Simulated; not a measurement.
## Cu3SbS4: reading a single point

```yaml
crystal:
  lattice:
    - [-2.72124, 2.72124, 5.44249]
    - [2.72124, -2.72124, 5.44249]
    - [2.72124, 2.72124, -5.44249]
  atoms:
    - { symbol: Sb, position: [0.00000, 0.00000, 0.00000] }
    - { symbol: S, position: [0.37500, 0.37500, 0.50000] }
    - { symbol: S, position: [0.62500, 0.12500, 0.00000] }
    - { symbol: S, position: [0.87500, 0.87500, 0.50000] }
    - { symbol: S, position: [0.12500, 0.62500, 0.00000] }
    - { symbol: Cu, position: [0.75000, 0.25000, 0.50000] }
    - { symbol: Cu, position: [0.25000, 0.75000, 0.50000] }
    - { symbol: Cu, position: [0.50000, 0.50000, 0.00000] }
```

The numbers come from plane-wave PAW DFT: r2SCAN, collinear spin, 500 eV, 5×5×5 Γ-centred k points, fermi-dirac occupations (width 0.1 eV). Nothing was relaxed.

The state carries no moments; the state need not be the lowest.

Formation energy: -0.28 eV an atom against the elements' usual phases (free molecules for gases, crystals otherwise, with no correction for O₂ or N₂), so it is bound against them; other compounds may still compete. Relaxing would lower it.
Contacts: Sb–S at 2.36 Å: least valence density 0.68 e/Å³ and ELF 0.56 there. S–Cu at 2.36 Å: least valence density 0.44 e/Å³ and ELF 0.20 there. Both are smooth PAW fields, read partly inside the augmentation spheres.
Charges: Bader charges in e: Cu +0.56, Sb +1.59, S -0.82. In the mean Sb gives up most and S takes most.
Stress: The pressure is -1.3 GPa (compression positive), so with the atoms held at these fractions the cell would first shrink; the forces are large, so a full relaxation may end otherwise.
Forces: The largest is on S4 (and as large on other atoms): 1.12 eV/Å, components (-0.59, -0.59, 0.76). It makes 67° with the line to a nearest neighbour, Cu6 at 2.36 Å.
Electronic structure: Counting bands on this mesh leaves a gap of 0.20 eV, but it is narrow, so a finer mesh and a narrower smearing would have to settle it.

Origin: a database entry at a rescaled volume. Caveats: the input typed no starting moments; the k mesh is coarse if the cell is a metal; the gap is not wide against the smearing.

Timing: the run behind this (8 atoms in its input) needed 5.9 min of wall time on one thread (processor not recorded). The program was a development build.
